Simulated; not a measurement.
## One geometry of In2Se3, one setting changed: functional

Method: plane-wave DFT with PAW. The atoms stay where they are, in a cell that isn't relaxed at these levels; pressure is positive in compression.

```cif
data_structure
_symmetry_space_group_name_H-M 'P 1'
_symmetry_Int_Tables_number 1
_cell_length_a 3.9754
_cell_length_b 3.9757
_cell_length_c 9.8641
_cell_angle_alpha 89.810
_cell_angle_beta 89.905
_cell_angle_gamma 60.029
_cell_volume 135.05
loop_
_atom_site_label
_atom_site_type_symbol
_atom_site_fract_x
_atom_site_fract_y
_atom_site_fract_z
_atom_site_occupancy
In1 In 0.33315 0.33417 0.81037 1
In2 In 0.66685 0.66583 0.18963 1
Se1 Se 0.00000 0.00000 0.00000 1
Se2 Se 0.33344 0.33118 0.32365 1
Se3 Se 0.66656 0.66882 0.67635 1
```

```json
{
  "occupation rule": "Gaussian smearing, 0.01 eV",
  "spin treatment": "unpolarised"
}
```

| functional | mesh | cutoff (eV) | gap on mesh (eV) | P (GPa) | largest force (eV/Å) |
| --- | --- | --- | --- | --- | --- |
| PBEsol | 10×10×4 | 420 | 0.19 | -1.0 | 0.119 |
| LDA | 10×10×4 | 420 | 0.10 | -2.7 | 0.152 |
| PBE | 10×10×4 | 420 | 0.25 | 1.8 | 0.238 |
| r2SCAN | 10×10×4 | 500 | 0.54 | -0.1 | 0.020 |

Rough cost on one shared core, as a multiple of the first run's: LDA 0.8, PBE 0.8, r2SCAN 1.7.

Wall times with 5 atoms in the input: LDA single point, 31 s; PBE single point, 32 s; PBEsol single point, 40 s; r2SCAN single point, 70 s. They ran on one thread of Intel Xeon 6975P-C (Granite Rapids). Each time covers all that its run computed. The hosts were shared, and the program was a development build.
